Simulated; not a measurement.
The cell is the one relaxed in the Materials Project (mp-1018028), not relaxed further here; entries there can be hypothetical. The listed cell was then made from it by scaling, straining or moving an atom.

An input for TiS: DFT, PBEsol, all-electron LAPW, scalar-relativistic.

Command: `dft run input.yaml --threads 1 --pin off --max-ram 2048MiB --backend cpu --events-out ev --progress --plain --runs-dir out` The run took 20 s on 1 thread of Intel(R) Xeon(R) Platinum 8488C (Sapphire Rapids) (shared host), peak memory 0.5 GiB.

```yaml
crystal:
  lattice:
    - [3.2888083047, 0.0, 0.0]
    - [-1.6444041523, 2.84819154, 0.0]
    - [0.0, 0.0, 3.238367778]
  atoms:
    - { symbol: Ti, position: [0.6666666667, 0.3333333333, 0.0] }
    - { symbol: S, position: [0.0, 0.0, 0.5] }
kpoints:
  mp_grid: { grid: [13, 13, 11] }
scf:
  occupations: { method: fermi_dirac, width: 0.05 }
hamiltonian:
  xc: pbesol
  pseudopotentials: { kind: all_electron, lapw: { basis_error: 0.00025 } }
output:
  forces: true
  stress: true
  eigenvalues: true
```

Set-up and iterations as logged by the program (the results part is left out, to be predicted):

```
LAPW: plane waves up to 8.591 Å⁻¹, error target 2.5e-4 eV per atom; small_component_spin mean_spin; S in spheres of 1.116 Å, 14 of its electrons in bands, Dirac shells []; Ti in spheres of 1.379 Å, 12 of its electrons in bands, Dirac shells []
Engine: dft
Pseudopotentials: kind: all_electron
Pseudopotential: Ti, LAPW, valence charge 12, Koelling and Harmon's equation, gaussian nucleus
Pseudopotential: S, LAPW, valence charge 14, Koelling and Harmon's equation, gaussian nucleus
Functional definition: PBEsol
  exchange = pbesol_x
  correlation = pbesol_c
Crystal: 2 atoms, lattice volume = 30.334 Å³
Basis set: ecut = 281.17305363332605 eV, 327 PW (Γ), exchange–correlation at level 2
Bands: 17, of which v1, the nominal top of the filled ones, is band 13 counted from 1 (12 counted from 0)
Symmetry: 12 space group operations
Space group: P-6m2 (ITA 187), of the structure as read, at distance tolerance 3.1e-5 Å
k-points: 126 of 1859 (time reversal used)
Non-local potential: Ti, projectors of the file, none
Non-local potential: S, projectors of the file, none
Initial density: superposition of atomic densities (chi_scale 0.1, normalization cell, long waves kept (reshape's long-wave potential 0.00 eV rms))
Initial wavefunctions: plane waves of lowest kinetic energy (no species holds an atomic orbital)
Functional: x = pbesol(κ = 0.804, μ = 0.12345679012345678), c = pbesol(β = 0.046)
iter 1 solved again at ethr=8.12e-4 eV; its pass at ethr=1.00e-1 eV (dr2=2.11e-1 eV) is discarded
SCF iter   1: F=—  HF=-34056.486234 eV  |F-HF|=—  |Δ(HF+E_count)|=         —  Δρ=2.59e-2  dr2=2.12e-1  ethr=8.12e-4  ⟨swp⟩=2.5  Hψ=15038  notcnv=0
SCF iter   2: F=—  HF=-34056.381449 eV  |F-HF|=—  |Δ(HF+E_count)|=   1.05e-1  Δρ=1.31e-2  dr2=6.62e-2  ethr=8.12e-4  ⟨swp⟩=3.0  Hψ=7038  notcnv=0
SCF iter   3: F=—  HF=-34056.339583 eV  |F-HF|=—  |Δ(HF+E_count)|=   4.19e-2  Δρ=8.04e-3  dr2=1.74e-2  ethr=2.54e-4  ⟨swp⟩=2.3  Hψ=6608  notcnv=0
iter 4 solved again at ethr=1.81e-6 eV; its pass at ethr=6.70e-5 eV (dr2=4.70e-4 eV) is discarded
SCF iter   4: F=—  HF=-34056.337546 eV  |F-HF|=—  |Δ(HF+E_count)|=         —  Δρ=1.19e-3  dr2=4.68e-4  ethr=1.81e-6  ⟨swp⟩=2.0  Hψ=10428  notcnv=0
the basis was enlarged: its passes take 2.0 MiB over the memory plan, 1 of 1 planned eigensolver slots
SCF iter   5: F=—  HF=-34056.337362 eV  |F-HF|=—  |Δ(HF+E_count)|=   1.83e-4  Δρ=1.93e-4  dr2=8.35e-6  ethr=1.80e-6  ⟨swp⟩=2.2  Hψ=6112  notcnv=0
SCF iter   6: F=—  HF=-34056.337361 eV  |F-HF|=—  |Δ(HF+E_count)|=   1.55e-6  Δρ=3.57e-5  dr2=3.89e-7  ethr=3.21e-8  ⟨swp⟩=3.0  Hψ=6258  notcnv=0
SCF iter   7: F=-34056.337361 eV  HF=-34056.337361 eV  |F-HF|=4.07e-10  |Δ(HF+E_count)|=   7.64e-8  Δρ=5.61e-6  dr2=7.70e-9  ethr=1.49e-9  ⟨swp⟩=2.0  Hψ=6079  notcnv=0
```

**Question.** What pressure will this run report?

**Answer.** -8.06 GPa (positive in compression).
